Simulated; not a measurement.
Single points with PBE, PAW, spin-restricted, at the geometries given.

Question: Rank them by pressure, from most stretched to most compressed.
A.
Ge (420 eV, 14×14×14 mesh on the cell that ran, as a rule the primitive one, fermi-dirac 0.1 eV)
Space group Fm-3m (No. 225). a = 4.202 Å, b = 4.202 Å, c = 4.202 Å, α = 90.00°, β = 90.00°, γ = 90.00°
```json
{"atom": "Ge", "site": "4a", "symmetry": "m-3m", "x": "0.0000", "y": "0.0000", "z": "0.0000"}
```
B.
Bi (420 eV, 10×10×10 mesh on the cell that ran, as a rule the primitive one, fermi-dirac 0.1 eV)
```cif
data_structure
_symmetry_space_group_name_H-M 'R-3m:H'
_symmetry_Int_Tables_number 166
_cell_length_a 4.5994
_cell_length_b 4.5994
_cell_length_c 11.9937
_cell_angle_alpha 90.000
_cell_angle_beta 90.000
_cell_angle_gamma 120.000
_cell_volume 219.73
loop_
_atom_site_label
_atom_site_type_symbol
_atom_site_symmetry_multiplicity
_atom_site_Wyckoff_symbol
_atom_site_fract_x
_atom_site_fract_y
_atom_site_fract_z
_atom_site_occupancy
Bi1 Bi 6 c 0.00000 0.00000 0.23391 1
```
C.
Cs2PdBr4 (420 eV, 4×4×5 mesh on the cell that ran, as a rule the primitive one, methfessel-paxton 0.2785 eV)
```cif
data_structure
_symmetry_space_group_name_H-M 'P4/mmm'
_symmetry_Int_Tables_number 123
_cell_length_a 7.7239
_cell_length_b 7.7239
_cell_length_c 4.8736
_cell_angle_alpha 90.000
_cell_angle_beta 90.000
_cell_angle_gamma 90.000
_cell_volume 290.75
loop_
_atom_site_label
_atom_site_type_symbol
_atom_site_symmetry_multiplicity
_atom_site_Wyckoff_symbol
_atom_site_fract_x
_atom_site_fract_y
_atom_site_fract_z
_atom_site_occupancy
Cs1 Cs 2 e 0.00000 0.50000 0.50000 1
Pd1 Pd 1 a 0.00000 0.00000 0.00000 1
Br1 Br 4 j 0.22100 0.22100 0.00000 1
```

Answer: B (0.1 GPa), C (1.7 GPa), A (4.0 GPa).

Origins: Cs2PdBr4, a known structure type with other elements, at an estimated volume; Ge, a known structure type with other elements, at an estimated volume; Bi, a database entry at a rescaled volume. Caveats for one or more cells: the exchange-correlation potential is rough where the density is thin; wide smearing.

Timing: 3 timed runs behind this took 3.2 to 56 s of wall time each, on one thread of Intel Xeon Platinum 8375C (Ice Lake) or Intel Xeon Platinum 8488C (Sapphire Rapids), where recorded. Launch command: `dft run input.yaml --threads 1 --pin off --max-ram 2560MiB --backend cpu --events-out ev --progress --plain --runs-dir out`. Some hosts were shared with other jobs. The program was a development build.
